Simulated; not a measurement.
Hg3Se2Cl2: gradients before and after relaxing the atoms

Start: a COD entry, taken as it stands.

Space group I2_13 (No. 199); a = 9.0600 Å.

```
site  Wyckoff  site symmetry       x       y       z
  Hg      12b            2..  0.3050  0.0000  0.2500
  Se       8a            .3.  0.2740  0.2740  0.2740
  Cl       8a            .3.  0.0140  0.0140  0.0140
```

One atom of each set is listed; the run and its k-mesh use a cell of 14 atoms with edges of 7.85, 7.85, 7.85 Å.

Method: Kohn–Sham DFT, PBE, plane waves and PAW, scalar-relativistic, 420 eV cutoff, Γ-centred 5×5×5 k-points, Fermi–Dirac smearing 0.02 eV.

The largest force at the start is 0.53 eV/Å. Relaxing the ions at fixed cell moves them by 0.060 Å at most (atom 7, Se) and 0.046 Å rms. End positions:

Hg (0.3103, 0.0000, 0.2500)
Se (0.2778, 0.2778, 0.2778)
Cl (0.0155, 0.0155, 0.0155)

| site | moved (Å) | first shell before | first shell after | V_zz before (10²¹ V/m²) | η before |
| --- | --- | --- | --- | --- | --- |
| Hg | 0.048 | 2 Se at 2.51 Å, angle 167°; also 2 Cl at 2.90 Å | 2 Se at 2.55 Å; also 2 Cl at 2.88 Å | -45.6 | 0.20 |
| Se | 0.060 | 3 Hg at 2.51 Å | 3 Hg at 2.55 Å | -6.54 | 0.00 |
| Cl | 0.023 | 6 Hg at 2.90–3.40 Å | 6 Hg at 2.88–3.42 Å | -4.65 | 0.00 |

Problem. What are V_zz and η after the relaxation?

Solution. 

| site | V_zz after | η after | change of V_zz |
| --- | --- | --- | --- |
| Hg | -41.8 | 0.27 | +3.83 |
| Se | -5.39 | 0.00 | +1.15 |
| Cl | -4.83 | 0.00 | -0.18 |

The largest change of V_zz is on Hg, from -45.6 to -41.8. In per cent, |V_zz| changes by -8 on Hg, -17 on Se, +4 on Cl (all sites that start above 0.5).

Spin–orbit coupling is left out, which by the program's warning shifts gradients at and beside heavy atoms such as Hg by some per cent, and by up to a factor of two.

Time and hardware: of two timed runs behind this (inputs of 14 atoms), the shorter took 75 s of wall time and the longer 3.7 min, on one thread of Arm Neoverse V2. Launch command: `dft run input.yaml --threads 1 --pin off --max-ram 2560MiB --backend cpu --events-out ev --progress --plain --runs-dir out`. The hosts were shared, so the times are rough. The program was a development build.
